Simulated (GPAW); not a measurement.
Crystal: Zn.

```
Zn
1.0
     0.00000    1.96478    1.96478
     1.96478    0.00000    1.96478
     1.96478    1.96478    0.00000
Zn
1
Direct
  0.00000 0.00000 0.00000
```

This isn't the form of Zn at room conditions, which is hcp.

* Program: GPAW 26.7.0
* Task: relaxation of cell and atoms
* Functional: SCAN
* Potentials or basis: GPAW PAW data sets (gpaw-data 1.2.1)
* Cutoff: 600 eV
* Basis: pw
* k mesh: 10 × 10 × 10
* Occupations: fermi-dirac, width 0.05 eV
* Spin: no spin polarisation

At the start: pressure -6.5 GPa; volume 15.17 Å³/atom.

Task: How do energy, volume and symmetry change on relaxing?

Result: Over 4 steps the energy falls by 29.0 meV/atom and the volume is 13.92 Å³/atom (-8.2 %); space group Fm-3m (No. 225, to 0.05 Å).

The path:
| step | energy change (eV) | largest force (eV/Å) | pressure (GPa) | volume (Å³) |
| --- | --- | --- | --- | --- |
| 1 | 0.0000 | 0.0000 | -6.53 | 15.17 |
| 2 | -0.0143 | 0.0000 | -4.91 | 14.77 |
| 3 | -0.0285 | 0.0000 | 1.14 | 13.74 |
| 4 | -0.0290 | 0.0000 | -0.13 | 13.92 |

Final structure:
```
Zn
1.0
     0.00000    1.90924    1.90924
     1.90924    0.00000    1.90924
     1.90924    1.90924    0.00000
Zn
1
Direct
  0.00000 0.00000 0.00000
```

Caveat: the real-space grid changes only in steps as the cell moves; the PAW data sets were made with another functional, which shifts forces and pressure a little.

Time and hardware: the SCAN cell relaxation behind this took 72 s on one thread of Arm Neoverse V2. The host was shared with other jobs.
